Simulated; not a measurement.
## Property card for Rb2S

The calculation used an electronic-structure code, DFT r2SCAN, scalar-relativistic, plane waves, PAW.

Settings: cutoff 500 eV, Γ-centred mesh 6×6×4 on the computed 6-atom cell, Gaussian smearing of 0.02 eV; no spin polarisation.

The structure is relaxed at this level of theory with its symmetry kept. Whether it is the stable form of this composition wasn't checked.

```cif
data_structure
_symmetry_space_group_name_H-M 'P 1'
_symmetry_Int_Tables_number 1
_cell_length_a 5.5333
_cell_length_b 5.5333
_cell_length_c 7.4034
_cell_angle_alpha 90.000
_cell_angle_beta 90.000
_cell_angle_gamma 120.000
_cell_volume 196.31
loop_
_atom_site_label
_atom_site_type_symbol
_atom_site_fract_x
_atom_site_fract_y
_atom_site_fract_z
_atom_site_occupancy
Rb1 Rb 0.00000 0.00000 0.00000 1
Rb2 Rb 0.00000 0.00000 0.50000 1
Rb3 Rb 0.66667 0.33333 0.25000 1
Rb4 Rb 0.33333 0.66667 0.75000 1
S1 S 0.66667 0.33333 0.75000 1
S2 S 0.33333 0.66667 0.25000 1
```

Task: Formation energy from the elements' standard states (uncorrected)?

Result: -1.157 eV/atom.

Task: Generalised Kohn–Sham band gap?

Result: 2.65 eV, direct at Γ.

Task: Löwdin character of the top 1 eV of the valence band?

Result: S 3p 90 %.

Task: Löwdin character of the lowest 1 eV of the conduction band?

Result: Rb 5s 55 %, S 3s 13 %, S 3p 8 %, unprojected 18 %.

Task: Electron masses at the edge by Cartesian direction of the standard setting (m_e; degenerate bands sorted by energy; no spin-orbit coupling)?

Result: x: 0.30; y: 0.30; z: 0.31.

Task: Hole masses at the edge by Cartesian direction of the standard setting (m_e; degenerate bands sorted by energy; no spin-orbit coupling)?

Result: x: 1.6; y: 1.6; z: 0.41.

Task: Bulk modulus?

Result: 18.1 GPa.

Task: Its pressure derivative?

Result: 5.6.

Task: Bader charges (e)?

Result: Rb (2 in the cell) 0.79, Rb (2 in the cell) 0.75, S (2 in the cell) -1.54.

Cost: 8 runs of about 8.8 core-minutes in all, on Intel Xeon Platinum 8488C (Sapphire Rapids) (shared hosts).